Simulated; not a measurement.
**Bi₂Pd**

**What was measured.** A cell as deposited of tetragonal Bi2Pd (space group I4/mmm), temperature not stated, from the Crystallography Open Database (1957), has a, c = 3.362, 12.983 Å and 24.46 Å³/atom.

Computed with an electronic-structure code (plane waves, PAW, 420 eV cutoff): PBE, scalar-relativistic, no spin polarisation, 14×14×14 k-mesh, Gaussian smearing of 0.05 eV. The datasets are the program's generated set soft_2.

```
Bi Pd
1.0
    -1.70845    1.70845    6.54346
     1.70845   -1.70845    6.54346
     1.70845    1.70845   -6.54346
Bi Pd
2 1
Cartesian
  0.0000 0.0000 4.7672
  0.0000 0.0000 8.3197
  0.0000 0.0000 0.0000
```

The chain of runs began from a cell as deposited in COD, expanded in volume.

The cell above was scaled in volume, and shape and atoms were relaxed at each volume within its symmetry. Energies are counted from the cell above.

Cell and atoms are those of this level's equilibrium.

```csv
V (Å³/atom),ΔE (meV/atom),P (GPa)
24.06,15.1,3.7
24.45,7.7,2.5
24.96,1.9,1.2
25.47,0.0,0.0
25.97,1.6,-0.9
26.48,5.7,-1.6
27.25,15.0,-2.4
28.01,27.0,-2.7
```

Task: Can a bulk modulus be trusted from these points?

Result: No. The energies are smooth (scatter 0.07 meV/atom), but the fit's B0′ of 11.0 is out of the usual range: the curve is too flat or too lopsided over this range, or mesh noise enters, and a third-order form can't fix it.

**Against experiment.** PBE gives 3.417, 13.087 Å and 25.47 Å³/atom, +4.1 % in volume (+1.4 % in length) from the database's cell. The axes miss by +1.6 %, +0.8 %. PBE usually overestimates volumes by a few per cent. Spin–orbit coupling, left out, also moves the volume of such heavy elements' compounds.

No spin–orbit coupling, a notable omission for heavy elements. The run is a metal.

Wall-clock times with 3 atoms in the input, where recorded: PBE fixed-volume relaxation (7 runs), 28 to 48 s each; PBE single point, 44 s. They ran on 4 threads of Arm Neoverse V2. Launch command: `dft run input.yaml --threads 4 --pin off --max-ram 7168MiB --backend cpu --events-out ev --progress --plain --runs-dir out`. Each time covers all that its run computed. The hosts were shared, so the times are rough. The program was a development build.
